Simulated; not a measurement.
A relaxation computed with an electronic-structure code, from input to last step.

```yaml
crystal:
  lattice:
    - [3.2516411764, -2.8047562038, 0.0244801027]
    - [3.2516411764, 2.8047562038, 0.0244801027]
    - [-2.8003655122, 0.0, 4.8820827125]
  atoms:
    - { symbol: Ni, position: [0.5, 0.0, 0.0] }
    - { symbol: Ni, position: [0.0, 0.5, 0.5] }
    - { symbol: P, position: [0.9188385226, 0.6894903994, 0.166856077] }
    - { symbol: P, position: [0.3105096006, 0.0811614774, 0.333143923] }
    - { symbol: P, position: [0.0811614774, 0.3105096006, 0.833143923] }
    - { symbol: P, position: [0.6894903994, 0.9188385226, 0.666856077] }
basis:
  ecutwfc: 420
kpoints:
  mp_grid: { grid: [10, 10, 8] }
hamiltonian:
  xc: pbesol
scf:
  occupations: { method: gaussian, width: 0.02 }
output:
  forces: true
  stress: true
  eigenvalues: true
relax:
  adjacent_minimum: "off"
  f_tol: 0.005
  max_steps: 50
  cell: { stress_tol: 0.05 }
```

```bash
dft run input.yaml --threads 1 --pin off --max-ram 2560MiB --backend cpu --events-out ev --progress --plain --runs-dir out
```

Computed with an electronic-structure code, DFT PBEsol, scalar-relativistic, plane waves, PAW.

Of 6 frames 6 are shown, positions in Å and forces in eV/Å; the SCF threshold varies from step to step. Steps run on the plane waves of an earlier cell, with a Pulay correction in the pressure. The basis is chosen afresh for the last frame, the zero of the energies, and at times for earlier ones too; energy and pressure step there, also at an unchanged geometry. Spin polarisation was left out; whether the Ni atoms would carry moments isn't shown by this run.

```xyz
6
Lattice="3.2516 -2.8048 0.0245 3.2516 2.8048 0.0245 -2.8004 0.0000 4.8821" Properties=species:S:1:pos:R:3:forces:R:3 pbc="T T T" step=1 free_energy_over_end_meV_per_atom=10.45 pressure_GPa=-4.82
Ni    1.6258   -1.4024    0.0122    0.0000    0.0000    0.0000
Ni    0.2256    1.4024    2.4533    0.0000    0.0000    0.0000
P     4.7625   -0.6433    0.8540   -0.0796    0.0819    0.0561
P     0.3406   -0.6433    1.6360    0.0796    0.0819   -0.0561
P    -1.0595    0.6433    4.0771    0.0796   -0.0819   -0.0561
P     3.3623    0.6433    3.2950   -0.0796   -0.0819    0.0561
6
Lattice="3.1915 -2.7905 -0.0085 3.1915 2.7905 -0.0085 -2.7980 0.0000 4.8532" Properties=species:S:1:pos:R:3:forces:R:3 pbc="T T T" step=2 free_energy_over_end_meV_per_atom=1.08 pressure_GPa=-1.61
Ni    1.5958   -1.3953   -0.0043    0.0000    0.0000    0.0000
Ni    0.1968    1.3953    2.4223    0.0000    0.0000    0.0000
P     4.6466   -0.6352    0.7926   -0.0425    0.0272   -0.0373
P     0.3375   -0.6352    1.6169    0.0425    0.0272    0.0373
P    -1.0615    0.6352    4.0434    0.0425   -0.0272    0.0373
P     3.2476    0.6352    3.2192   -0.0425   -0.0272   -0.0373
6
Lattice="3.1633 -2.7856 -0.0005 3.1633 2.7856 -0.0005 -2.7614 0.0000 4.8344" Properties=species:S:1:pos:R:3:forces:R:3 pbc="T T T" step=3 free_energy_over_end_meV_per_atom=-0.08 pressure_GPa=0.17
Ni    1.5816   -1.3928   -0.0002    0.0000    0.0000    0.0000
Ni    0.2009    1.3928    2.4170    0.0000    0.0000    0.0000
P     4.6032   -0.6298    0.7970   -0.0396   -0.0100   -0.0132
P     0.3427   -0.6298    1.6192    0.0396   -0.0100    0.0132
P    -1.0380    0.6298    4.0365    0.0396    0.0100    0.0132
P     3.2225    0.6298    3.2142   -0.0396    0.0100   -0.0132
6
Lattice="3.1625 -2.7798 -0.0011 3.1625 2.7798 -0.0011 -2.7618 0.0000 4.8475" Properties=species:S:1:pos:R:3:forces:R:3 pbc="T T T" step=4 free_energy_over_end_meV_per_atom=-0.14 pressure_GPa=0.11
Ni    1.5813   -1.3899   -0.0006    0.0000    0.0000    0.0000
Ni    0.2003    1.3899    2.4232    0.0000    0.0000    0.0000
P     4.6002   -0.6305    0.7988   -0.0108    0.0025   -0.0073
P     0.3440   -0.6305    1.6227    0.0108    0.0025    0.0073
P    -1.0369    0.6305    4.0465    0.0108   -0.0025    0.0073
P     3.2192    0.6305    3.2225   -0.0108   -0.0025   -0.0073
6
Lattice="3.1629 -2.7826 -0.0005 3.1629 2.7826 -0.0005 -2.7611 0.0000 4.8444" Properties=species:S:1:pos:R:3:forces:R:3 pbc="T T T" step=5 free_energy_over_end_meV_per_atom=-0.16 pressure_GPa=-0.01
Ni    1.5814   -1.3913   -0.0003    0.0000    0.0000    0.0000
Ni    0.2009    1.3913    2.4219    0.0000    0.0000    0.0000
P     4.6002   -0.6303    0.7984    0.0035   -0.0008    0.0006
P     0.3450   -0.6303    1.6228   -0.0035   -0.0008   -0.0006
P    -1.0356    0.6303    4.0450   -0.0035    0.0008   -0.0006
P     3.2196    0.6303    3.2205    0.0035    0.0008    0.0006
6
Lattice="3.1629 -2.7826 -0.0005 3.1629 2.7826 -0.0005 -2.7611 0.0000 4.8444" Properties=species:S:1:pos:R:3:forces:R:3 pbc="T T T" step=6 free_energy_over_end_meV_per_atom=0.00 pressure_GPa=-0.02
Ni    1.5814   -1.3913   -0.0003    0.0000    0.0000    0.0000
Ni    0.2009    1.3913    2.4219    0.0000    0.0000    0.0000
P     4.6002   -0.6303    0.7984    0.0034   -0.0008    0.0005
P     0.3450   -0.6303    1.6228   -0.0034   -0.0008   -0.0005
P    -1.0356    0.6303    4.0450   -0.0034    0.0008   -0.0005
P     3.2196    0.6303    3.2205    0.0034    0.0008    0.0005
```

Timing: the PBEsol cell relaxation behind this (6 atoms in its input) needed 2 min on one thread (processor not recorded). The program was a development build.
